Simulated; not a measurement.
The system is InBi.

```
Bi In
1.0
     4.95890    0.00000    0.00000
     0.00000    4.95890    0.00000
     0.00000    0.00000    4.83960
Bi In
2 2
Direct
  0.50000 0.00000 0.60820
  0.00000 0.50000 0.39180
  0.50000 0.50000 0.00000
  0.00000 0.00000 0.00000
```

| Item | Value |
| --- | --- |
| Program | unnamed code |
| Task | single point |
| Functional | PBEsol |
| Potentials or basis | built-in PAW |
| Cutoff | 420 eV (not typed: the program's choice for these potentials) |
| k mesh | 6 × 6 × 6 |
| Occupations | fermi-dirac, width 0.05 eV |
| Spin | no spin polarisation |

On this cell: pressure -0.8 GPa; largest force 0.024 eV/Å; band gap on the k mesh none (metal or under the smearing width).

The same run follows on a disturbed copy (atoms moved at random, drawn with an rms of 0.05 Å):

```
CELL_PARAMETERS angstrom
4.95890 0.00000 0.00000
0.00000 4.95890 0.00000
0.00000 0.00000 4.83960
ATOMIC_POSITIONS crystal
Bi 0.49615 0.00385 0.59779
Bi 0.00797 0.51497 0.39138
In 0.49966 0.50551 0.00265
In 0.00632 0.99733 0.00303
```

Problem. What changes?

Solution. The energy (extrapolated to zero smearing) moves by +5.4 meV/atom; pressure -0.9 GPa; largest force 0.296 eV/Å; band gap on the k mesh none (metal or under the smearing width).

Forces on the atoms (eV/Å):
```
Bi   0.124  0.071  0.186
Bi  -0.131 -0.208  0.128
In   0.125 -0.076 -0.147
In  -0.118  0.214 -0.167
```

Stress tensor (GPa, compression positive):
```
-1.02  0.00 -0.40
 0.00 -0.97 -0.48
-0.40 -0.48 -0.70
```

Caveats: spin-orbit coupling is left out, which moves the levels of the heavy elements; the PAW data sets come from PBE, with cores solved anew for the run's functional, which leaves a small shift of forces and pressure.

Time and hardware: of two timed runs behind this (PBEsol single point; inputs of 4 atoms), the shorter needed 3 s of wall time and the longer 12 s, on 2 threads of Intel Xeon 6975P-C (Granite Rapids). Launch command: `dft run input.yaml --threads 2 --pin off --max-ram 5632MiB --backend cpu --events-out ev --progress --plain --runs-dir out`. The hosts were shared, so the times are rough. The program was a development build.
